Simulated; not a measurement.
Crystal: NbRu.

```xyz
2
Lattice="3.0000 0.0000 0.0000 0.0000 3.0000 0.0000 0.0000 0.0000 3.3800" Properties=species:S:1:pos:R:3 pbc="T T T"
Ru    1.5000    1.5000    1.6900
Nb    0.0000    0.0000    0.0000
```

| Property | Result |
| --- | --- |
| Program | unnamed code |
| Task | relaxation of cell and atoms |
| Functional | HSEsol |
| Potentials or basis | built-in PAW |
| Cutoff | 420 eV (not typed: the program's choice for these potentials) |
| k mesh | 5 × 5 × 4 |
| Occupations | fermi-dirac, width 0.05 eV |
| Spin | no spin polarisation |

At the start: volume 15.21 Å³/atom.

How do energy, volume and symmetry change on relaxing?

It ends after 5 steps; space group P4/mmm (No. 123, to 0.05 Å).

The path:
| step | energy change (eV) | largest force (eV/Å) | volume (Å³) |
| --- | --- | --- | --- |
| 1 | 0.0000 | 0.0000 | 30.42 |
| 2 | -0.0085 | 0.0000 | 30.48 |
| 3 | -0.0087 | 0.0000 | 30.40 |
| 4 | -0.0087 | 0.0000 | 30.41 |
| 5 | -0.0086 | 0.0000 | 30.41 |

Final structure:
```xyz
2
Lattice="2.9795 0.0000 0.0000 0.0000 2.9795 0.0000 0.0000 0.0000 3.4256" Properties=species:S:1:pos:R:3 pbc="T T T"
Ru    1.4898    1.4898    1.7128
Nb    0.0000    0.0000    0.0000
```

Caveat: the k mesh is coarse (spacing up to 0.46 Å⁻¹), so the values aren't converged, least of all with exact exchange; the plane-wave basis is chosen anew once the cell has moved, so the energies of steps on either side of that aren't comparable; the PAW data sets come from PBE, with cores solved anew for the run's functional, which leaves a small shift of forces and pressure.

Timing: the HSEsol cell relaxation behind this (2 atoms in its input) needed 33 s on one NVIDIA H100 GPU, with 2 threads of AMD EPYC 7R13 (Zen 3). The host was shared with other jobs. The program was a development build.
